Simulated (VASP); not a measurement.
# C in VASP: notebook

Runs on C. Level: PBE+D3(BJ). Tasks: single point.

Program: VASP 6.6.1. These are calculated values, not measurements. Logs are shortened: lines on timing, memory, paths and dates and some standing lists are left out, and cuts for length are marked.

## Step 1: The structure

The cell holds a slab with vacuum, 2 atoms: a = 2.465 Å, b = 2.465 Å, c = 26.002 Å, α = 90.00°, β = 90.00°, γ = 60.00°.

The slab is cut from a database's or a generator's crystal, which needn't be the stable form of the element.

## Step 2: Single point, PBE+D3(BJ)

File INCAR:

```
SYSTEM = C
  PREC = Accurate
  ENCUT = 520
  EDIFF = 1E-7
  ISMEAR = 0
  SIGMA = 0.1
  LREAL = .FALSE.
  LASPH = .TRUE.
  NELM = 100
  ALGO = Fast
  ISIF = 2
  LWAVE = .FALSE.
  LCHARG = .FALSE.
  LDIPOL = .TRUE.
  IDIPOL = 3
  DIPOL = 0.5 0.5 0.500
  GGA = PE
  IVDW = 12
  NBANDS = 11
```

File KPOINTS:

```
regular mesh
0
G
  21 21 1
  0 0 0
```

File POSCAR:

```
C
1.0
    2.4649373942      0.0000000000      0.0000000000
    1.2324826688      2.1346903355      0.0000000000
    0.0000000000      0.0000000000     26.0015393195
C
2
Direct
    0.1656238015      0.1656238015      0.4999851997
    0.4989565371      0.4989565371      0.5000148003
```

Potentials or basis: VASP PAW PBE potentials, release 64 (C).

Command:

```
cat potpaw_PBE.64/C/POTCAR > POTCAR
mpirun -np 1 vasp_std > vasp.out
```

OUTCAR:

```text
SYSTEM = C
   PREC = Accurate
   ENCUT = 520
   EDIFF = 1E-7
   ISMEAR = 0
   LREAL = .FALSE.
   LASPH = .TRUE.
   NELM = 100
   ISIF = 2
   GGA = PE
   IVDW = 12
 IVDW          = 12

 ion  position               nearest neighbor table
   1  0.166  0.166  0.500-   2 1.42   2 1.42   2 1.42
   2  0.499  0.499  0.500-   1 1.42   1 1.42   1 1.42

  LATTYP: Found a hexagonal cell.
 ALAT       =     2.4649373942
 C/A-ratio  =    10.5485597243

  Lattice vectors:

 A1 = (  -1.2324826688,  -2.1346903355,   0.0000000000)
 A2 = (   2.4649373942,   0.0000000000,   0.0000000000)
 A3 = (   0.0000000000,   0.0000000000,  26.0015393195)

Analysis of symmetry for initial positions (statically):
=====================================================================
 Subroutine PRICEL returns:
 Original cell was already a primitive cell.

 Routine SETGRP: Setting up the symmetry group for a
 hexagonal supercell.

 Subroutine GETGRP returns: Found 12 space group operations
 (whereof  2 operations were pure point group operations)
 out of a pool of 24 trial point group operations.

The static configuration has the point symmetry C_1h.
 The point group associated with its full space group is D_3d.

Analysis of symmetry for dynamics (positions and initial velocities):
=====================================================================
 Subroutine PRICEL returns:
 Original cell was already a primitive cell.

 Routine SETGRP: Setting up the symmetry group for a
 hexagonal supercell.

 Subroutine GETGRP returns: Found 12 space group operations
 (whereof  2 operations were pure point group operations)
 out of a pool of 24 trial point group operations.

The dynamic configuration has the point symmetry C_1h.
 The point group associated with its full space group is D_3d.

 Subroutine INISYM returns: Found 12 space group operations
 (whereof  2 operations are pure point group operations),
 and found     1 'primitive' translations

----------------------------------------------------------------------------------------

                                     Primitive cell

  volume of cell :     136.8169

  direct lattice vectors                    reciprocal lattice vectors
     2.464937394  0.000000000  0.000000000     0.405689817 -0.234228665  0.000000000
     1.232482669  2.134690336  0.000000000     0.000000000  0.468452020  0.000000000
     0.000000000  0.000000000 26.001539320     0.000000000  0.000000000  0.038459261

  length of vectors
     2.464937394  2.464937394 26.001539320     0.468452020  0.468452020  0.038459261

  position of ions in fractional coordinates (direct lattice)
     0.165623801  0.165623801  0.499985200
     0.498956537  0.498956537  0.500014800

  ion indices of the primitive-cell ions
   primitive index   ion index
                 1           1
                 2           2

----------------------------------------------------------------------------------------

 KPOINTS: regular mesh

Automatic generation of k-mesh.
 Grid dimensions read from file:
 generate k-points for:   21   21    1

 Generating k-lattice:

  Cartesian coordinates                     Fractional coordinates (reciprocal lattice)
     0.019318563 -0.011153746  0.000000000     0.047619048  0.000000000  0.000000000
     0.000000000  0.022307239  0.000000000     0.000000000  0.047619048  0.000000000
     0.000000000  0.000000000  0.038459261     0.000000000  0.000000000  1.000000000

  Length of vectors
     0.022307239  0.022307239  0.038459261

  Shift w.r.t. Gamma in fractional coordinates (k-lattice)
     0.000000000  0.000000000  0.000000000

 Subroutine IBZKPT returns following result:
 ===========================================

 Found     48 irreducible k-points:

 Following reciprocal coordinates:
            Coordinates               Weight
  0.000000  0.000000  0.000000      1.000000
  0.047619  0.000000  0.000000      6.000000
  0.095238  0.000000  0.000000      6.000000
  0.142857  0.000000  0.000000      6.000000
  0.190476  0.000000  0.000000      6.000000
  0.238095  0.000000  0.000000      6.000000
[... 16 lines left out ...]
  0.238095  0.095238  0.000000     12.000000
  0.285714  0.095238  0.000000     12.000000
 [... further k-points ...]
   k-points           NKPTS =     48   k-points in BZ     NKDIM =     48   number of bands    NBANDS=     11
   number of dos      NEDOS =    301   number of ions     NIONS =      2
   total plane-waves  NPLWV =  63504
   dimension x,y,z NGX =    18 NGY =   18 NGZ =  196
   dimension x,y,z NGXF=    36 NGYF=   36 NGZF=  392
   ions per type =               2
   NGX,Y,Z   is equivalent  to a cutoff of  12.14, 12.14, 12.53 a.u.
   NGXF,Y,Z  is equivalent  to a cutoff of  24.28, 24.28, 25.06 a.u.
 SYSTEM =  C
   PREC   = accura    normal or accurate (medium, high low for compatibility)
   ISTART =      0    job   : 0-new  1-cont  2-samecut
   ICHARG =      2    charge: 1-file 2-atom 10-const
   ISPIN  =      1    spin polarized calculation?
   LNONCOLLINEAR =      F non collinear calculations
   LSORBIT =      F    spin-orbit coupling
   LASPH  =      T    aspherical Exc in radial PAW
   ENCUT  =  520.0 eV  38.22 Ry    6.18 a.u.   4.58  4.58 48.35*2*pi/ulx,y,z
   NELM   =    100;   NELMIN=  2; NELMDL= -5     # of ELM steps
   EDIFF  = 0.1E-06   stopping-criterion for ELM
   LREAL  =      F    real-space projection
   EDIFFG = 0.1E-05   stopping-criterion for IOM
   NSW    =      0    number of steps for IOM
   IBRION =     -1    ionic relax: 0-MD 1-quasi-New 2-CG
   NFREE  =      0    steps in history (QN), initial steepest desc. (CG)
   ISIF   =      2    stress and relaxation
   ISYM   =      2    0-nonsym 1-usesym 2-fastsym
   POTIM  = 0.5000    time-step for ionic-motion
   TEBEG  =    0.0;   TEEND  =   0.0 temperature during run
   PSTRESS=    0.0 pullay stress
   NELECT =       8.0000    total number of electrons
   NUPDOWN=      -1.0000    fix difference up-down
   EMIN   =  10.00;   EMAX   =-10.00  energy-range for DOS
   EFERMI =   0.00;   METHOD = LEGACY
   ISMEAR =     0;   SIGMA  =   0.10  broadening in eV -4-tet -1-fermi 0-gaus
   EFERMI_NEDOS =   21; number of points for ismear=-14 and -15
   IALGO  =     68    algorithm
   IMIX   =      4    mixing-type and parameters
     AMIX     =   0.40;   BMIX     =  1.00
     AMIX_MAG =   1.60;   BMIX_MAG =  1.00
  volume/ion in A,a.u.               =      68.41       461.64
  Fermi-wavevector in a.u.,A,eV,Ry     =   0.635416  1.200762  5.493401  0.403754
  Thomas-Fermi vector in A             =   1.699742
   LORBIT       =      0    0 simple, 1 ext, 2 COOP (PROOUT), +10 PAW based schemes
   GGA     = PE    functional components
   LHFCALC =     F    Hartree Fock is set to
   AEXX    =    0.0000 exact exchange contribution
   IVDW    =    12    specifies the selected vdW correction
   LEPSILON=     F    determine dielectric tensor
   LRPA    =     F    only Hartree local field effects (RPA)
 non-spin polarized calculation
 RMM-DIIS sequential band-by-band and
 Gauss-broadening in eV      SIGMA  =   0.10
  energy-cutoff  :      520.00
  volume of cell :      136.82
 maximum number of plane-waves:      3740
   NGX =  9   NGY =  9   NGZ = 97

 number of electron       7.9999996 magnetization

 dipolmoment           0.000000      0.000000      0.000000 electrons x Angstroem

 Free energy of the ion-electron system (eV)
  ---------------------------------------------------
  ext. energy  EPLUGINS =         0.00000000
  ---------------------------------------------------
  free energy    TOTEN  =       -18.45091531 eV

  energy without entropy =      -18.45040358  energy(sigma->0) =      -18.45065944

 E-fermi :  -3.0853     XC(G=0):  -1.6720

 val. band max:       -3.0853378718   @ k =  -0.3333   0.3333   0.0000
 cond. band min:      -3.0852633989   @ k =  -0.3333   0.3333   0.0000
 fundamental gap:      0.0000744728
 Fermi energy:        -3.0853006345

 k-point     1 :       0.0000    0.0000    0.0000
  band No.  band energies     occupation
      1     -22.6181      2.00000
      2     -10.7111      2.00000
      3      -6.1310      2.00000
      4      -6.1309      2.00000
      5       0.1738      0.00000
      6       0.9472      0.00000
      7       1.2175      0.00000
      8       1.6817      0.00000
      9       1.9681      0.00000
     10       5.2284      0.00000
     11       5.2285      0.00000

 k-point     2 :       0.0476    0.0000    0.0000
  band No.  band energies     occupation
      1     -22.5645      2.00000
      2     -10.6470      2.00000
      3      -6.3511      2.00000
      4      -6.2470      2.00000
      5       0.2465      0.00000
      6       1.0210      0.00000
      7       1.2923      0.00000
      8       1.7561      0.00000
      9       2.0425      0.00000
     10       5.2581      0.00000
     11       5.4614      0.00000

 k-point     3 :       0.0952    0.0000    0.0000
  band No.  band energies     occupation
      1     -22.4038      2.00000
      2     -10.4553      2.00000
      3      -6.9690      2.00000
      4      -6.5645      2.00000
      5       0.4649      0.00000
      6       1.2425      0.00000
      7       1.5166      0.00000
      8       1.9793      0.00000
      9       2.2655      0.00000
     10       5.3026      0.00000
     11       6.1315      0.00000
[... 267 lines left out ...]
 k-point    23 :       0.2381    0.0952    0.0000
  band No.  band energies     occupation
      1     -21.6046      2.00000
      2      -9.5093      2.00000
      3      -9.1690      2.00000
      4      -8.0368      2.00000
      5       1.5565      0.00000
      6       2.3467      0.00000
      7       2.6381      0.00000
      8       3.0933      0.00000
      9       3.3809      0.00000
     10       5.3440      0.00000
     11       5.8860      0.00000

 k-point    24 :       0.2857    0.0952    0.0000
  band No.  band energies     occupation
      1     -21.1289      2.00000
      2     -10.2645      2.00000
      3      -8.9536      2.00000
      4      -8.6106      2.00000
      5       2.2103      0.00000
      6       3.0032      0.00000
      7       3.3109      0.00000
      8       3.7565      0.00000
      9       4.0497      0.00000
     10       4.2096      0.00000
     11       5.8468      0.00000

 [... further k-points ...]

------------------------ aborting loop because EDIFF is reached ----------------------------------------

 vacuum level on the upper side and lower side of the slab       (xc-potential included)        -0.009        -0.009

 Edisp (eV)   -0.17719

 E8    (eV) :    -0.0555

  FORCE on cell =-STRESS in cart. coord.  units (eV):
  Direction    XX          YY          ZZ          XY          YZ          ZX
  --------------------------------------------------------------------------------------
  -------------------------------------------------------------------------------------
  Total       0.12211     0.12211    -0.01071     0.00000     0.00000     0.00000
  in kB       1.42995     1.42993    -0.12542     0.00001     0.00000     0.00000
  external pressure =        0.91 kB  Pullay stress =        0.00 kB

 VOLUME and BASIS-vectors are now :
 -----------------------------------------------------------------------------
  energy-cutoff  :      520.00
  volume of cell :      136.82
      direct lattice vectors                 reciprocal lattice vectors
     2.464937394  0.000000000  0.000000000     0.405689817 -0.234228665  0.000000000
     1.232482669  2.134690336  0.000000000     0.000000000  0.468452020  0.000000000
     0.000000000  0.000000000 26.001539320     0.000000000  0.000000000  0.038459261

 POSITION                                       TOTAL-FORCE (eV/Angst)
 -----------------------------------------------------------------------------------
      0.61238      0.35356     13.00038        -0.000000     -0.000000      0.012891
      1.84485      1.06512     13.00115         0.000000      0.000000     -0.012891
 -----------------------------------------------------------------------------------
    total drift:                                0.000424      0.000245     -0.000057

  FREE ENERGIE OF THE ION-ELECTRON SYSTEM (eV)
  ---------------------------------------------------
  free  energy   TOTEN  =       -18.6281016377 eV

  energy  without entropy=      -18.6275899012  energy(sigma->0) =      -18.62784577

 vacuum level on the upper side and lower side of the slab         1.144         1.144
```

Wall time 50 s (1 thread of Intel Xeon 6975P-C (Granite Rapids), shared host); peak memory 0.26 GiB.

Results:

```yaml
Free_energy: -18.6281 eV
Largest_force: 0.013 eV/Å
Band_gap_on_the_k_mesh: none (metal or under the smearing width)
Dispersion_energy_per_atom: -0.089 eV
```

Forces on the atoms (eV/Å):
```
C    0.000  0.000  0.013
C    0.000  0.000 -0.013
```

Levels at points of the mesh, in eV from the Fermi level:
```tsv
k point	band 2	band 3	band 4	band 5	band 6	band 7
(0.00, 0.00, 0.00)	-7.63	-3.05	-3.05	3.26	4.03	4.30
```

(Continued in part 2 of 2.)
